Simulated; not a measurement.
GaSb: strain energy, fitted

GaSb, P6_3mc, a = 4.380 Å, c = 7.216 Å. This isn't the usual stable structure of the compound. The program: PBE, PAW, 420 eV, Γ-centred 12×12×8 mesh on 4 atoms, Gaussian smearing 0.10 eV; no spin polarisation. Series: strain along c alone, the other axes held, atoms relaxed; x is the strain in per cent. y is the free energy over the unstrained cell, V0 = 29.970 Å³/atom.

| x (%) | y (meV/atom) |
| --- | --- |
| -3.0 | ? |
| -2.0 | 3.98 |
| -1.0 | 1.00 |
| 0.0 | 0.00 |
| 1.0 | 0.88 |
| 2.0 | 3.55 |

Fit y = c2 x² + c3 x³ to the other rows, turn c2 into a modulus, and predict the missing energy.

Least squares on the rows shown. y = 0.9412 x² − 0.02738 x³. In eV per unit strain² c2 is 9.412; this is C33 with relaxed ions (E = ½ C33 V0 ε²): 2 × 9.412 × 160.2 / (29.970) = 101 GPa. The unstrained cell keeps some stress along the strain, worth a slope of -0.04 meV/atom per %, which the form leaves out. At x = -3.0 the fit asked for gives 9.21 meV/atom. The run gave 9.02 meV/atom, so the fit is 0.19 meV/atom too high, 2.1 % of the span of the series, against an rms of 0.02 meV/atom on the fitted rows. The row lies outside the fitted range. With a term in x⁴ added, a fit to the same known rows predicts 9.23 meV/atom, no real gain.

Wall times with 4 atoms in the input, where recorded: PBE single point, 40 s; PBE relaxation (5 runs), 2.2 to 3.7 min each. They ran on one thread of Arm Neoverse V2. Launch command: `dft run input.yaml --threads 1 --pin off --max-ram 2560MiB --backend cpu --events-out ev --progress --plain --runs-dir out`. Each time covers all that its run computed. The hosts were shared, and the program was a development build.
